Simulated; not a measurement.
**LiYbS2 under changes of volume**

One of the cells (20.189 Å³/atom); the others are scaled copies at fixed shape and fractional positions:

```
Yb S Li
1.0
     1.99144    1.14976    5.87835
    -1.99144    1.14976    5.87835
     0.00000   -2.29952    5.87835
Yb S Li
1 2 1
Direct
  0.00000 0.00000 0.00000
  0.24524 0.24524 0.24524
  0.75476 0.75476 0.75476
  0.50000 0.50000 0.50000
```

The cell comes from a database or a generator and needn't be the stable form of this composition.

```yaml
Program: an electronic-structure code
Functional: PBE
Potentials_or_basis: built-in PAW
Cutoff: "420 eV (not typed: the program's choice for these potentials)"
k_mesh: 8 × 8 × 8
Occupations: fermi-dirac, width 0.05 eV
Spin: collinear spin, ferromagnetic start
Starting_moments: "[1.0, 0.0, 0.0, 0.0] μB"
```

```csv
volume (Å³/atom),energy over the lowest point (meV/atom),pressure (GPa),largest force (eV/Å)
18.978,0.96,1.1,0.370
19.382,0.00,-0.2,0.449
19.785,2.17,-1.4,0.522
20.189,7.15,-2.4,0.589
20.593,14.64,-3.4,0.650
20.997,24.39,-4.2,0.706
21.401,?,?,?
```

Task: What does the run at 21.401 Å³/atom give?

Result: Energy over the lowest point 36.16 meV/atom; pressure -5.0 GPa; largest force 0.757 eV/Å.

Worked out: A Birch-Murnaghan fit of order 3 (a polynomial in V^(-2/3)) to the other rows has its minimum at 19.30 Å³/atom with B0 = V·E''(V) = 61 GPa and B' = 4.3 at fixed shape and positions, which overstates the stiffness. It gives 36.15 meV/atom at 21.401 Å³/atom, against the run's 36.16, and -dE/dV = -5.0 GPa, against -5.0.

Energies are extrapolated to zero smearing.

Caveats: without U or exact exchange the f levels are misplaced, which can close gaps and shift moments and volumes.

Cost: 7 timed runs behind this (PBE single point; inputs of 4 atoms) took 9.4 to 14 s of wall time each (median 11 s), on 2 threads of Intel Xeon at 2.6 GHz (Ice Lake). Launch command: `dft run input.yaml --threads 2 --pin off --max-ram 5120MiB --backend cpu --events-out ev --progress --plain --runs-dir out`. The hosts were shared, so the times are rough. The program was a development build.
